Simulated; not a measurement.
A crystal relaxed with r2SCAN has space group Pnma (No. 62) and a = 5.798 Å, b = 8.164 Å, c = 5.768 Å.

```tsv
atom	site	x	y	z
Xx	4c	0.5264	0.2500	0.5057
Hf	4b	0.0000	0.0000	0.5000
O	8d	0.2824	0.4636	0.7175
O	4c	0.9848	0.2500	0.4306
```

The r2SCAN gap is direct at Γ: 4.78 eV. HSE06 gives an indirect gap of 5.85 eV, from U to Γ; the least direct gap is 5.86 eV at Γ. Least and direct gap differ so little that the kind isn't settled. Meshes: r2SCAN 4×4×4, HSE06 4×2×4. r2SCAN's ε∞ is 4.1 along all three axes, to this precision.

Problem. Which element is Xx?
A. Mg
B. Be
C. Ca
D. Sr

Solution. D. Xx is Sr: SrHfO₃ (Pnma) from a database of computed structures. Sr has 8 O at 2.53–2.89 Å; Hf has 6 O at 2.08 Å; O has 2 Hf at 2.08 Å and 3 Sr at 2.56–2.89 Å; O has 2 Hf at 2.08 Å and 2 Sr at 2.53–2.69 Å.

No spin polarisation and no zero-point or thermal motion.

Spin-orbit coupling is left out, which matters wherever the heavy atoms make up the band edges.

The meshes of the hybrids are coarse, so their gaps aren't converged to the digits shown.

For a response run the program warns that the ground state's bands aren't all converged, so ε∞ carries an extra error.

Time and hardware: 7 timed runs behind this (inputs of 20 atoms) took 6.9 s to 2.9 min of wall time each (median 32 s), on one NVIDIA H100 GPU, with 2 threads of AMD EPYC 7R13 (Zen 3). Of these: r2SCAN single point, 6.9 s; HSE06 single point, 2.5 min. The times give a sense of scale, and aren't a controlled comparison. The hosts were shared with other jobs. The program was a development build.
